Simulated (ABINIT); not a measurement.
CrB2:

```
Cr B
1.0
     2.97000    0.00000    0.00000
    -1.48500    2.57210    0.00000
     0.00000    0.00000    3.07000
Cr B
1 2
Direct
  0.00000 0.00000 0.00000
  0.66667 0.33333 0.50000
  0.33333 0.66667 0.50000
```

| Property | Result |
| --- | --- |
| Program | ABINIT 10.8.3 (patched build) |
| Task | relaxation of cell and atoms |
| Functional | PBE |
| Dispersion | D3(BJ) |
| Potentials or basis | JTH PAW PBE v2.0 |
| Cutoff | 626 eV |
| k mesh | 6 × 6 × 5 |
| Occupations | fermi-dirac, width 0.05 eV |
| Spin | collinear spin, ferromagnetic start |
| Starting moments | [3.0, 0.0, 0.0] μB |

At the start: pressure -11.0 GPa; volume 7.82 Å³/atom.

Problem. Where does the relaxation end?

Solution. Over 6 steps the energy falls by 12.3 meV/atom and the volume is 7.49 Å³/atom (-4.2 %); space group P6/mmm (No. 191, to 0.05 Å); moment 1.27 μB per cell.

The path:
| step | energy change (eV) | largest force (eV/Å) | pressure (GPa) | volume (Å³) |
| --- | --- | --- | --- | --- |
| 1 | 0.0000 | 0.0000 | -10.98 | 23.45 |
| 2 | -0.0337 | 0.0000 | -2.33 | 22.67 |
| 3 | -0.0364 | 0.0000 | 0.23 | 22.45 |
| 4 | -0.0367 | 0.0000 | 0.29 | 22.44 |
| 5 | -0.0368 | 0.0000 | 0.04 | 22.46 |
| 6 | -0.0368 | 0.0000 | 0.00 | 22.46 |

Final structure:
```yaml
crystal:
  lattice:
    - [2.93932, 0.00000, 0.00000]
    - [-1.46966, 2.54553, 0.00000]
    - [0.00000, 0.00000, 3.00167]
  atoms:
    - { symbol: Cr, position: [0.00000, 0.00000, 0.00000] }
    - { symbol: B, position: [0.66667, 0.33333, 0.50000] }
    - { symbol: B, position: [0.33333, 0.66667, 0.50000] }
```

Caveat: the k mesh is coarse (spacing up to 0.41 Å⁻¹), so the values aren't converged; a cell with one magnetic atom can't hold antiferromagnetic order, which such compounds often take; pairwise dispersion overbinds metals, which lowers pressure and volume; the atomic spheres overlap.

A run of the PBE+D3(BJ) cell relaxation behind this (3 atoms in its input) needed 2.7 min (wall time) on one thread of Arm Neoverse V2. Command: `abinit run.abi > log 2>&1`. The host was shared with other jobs.
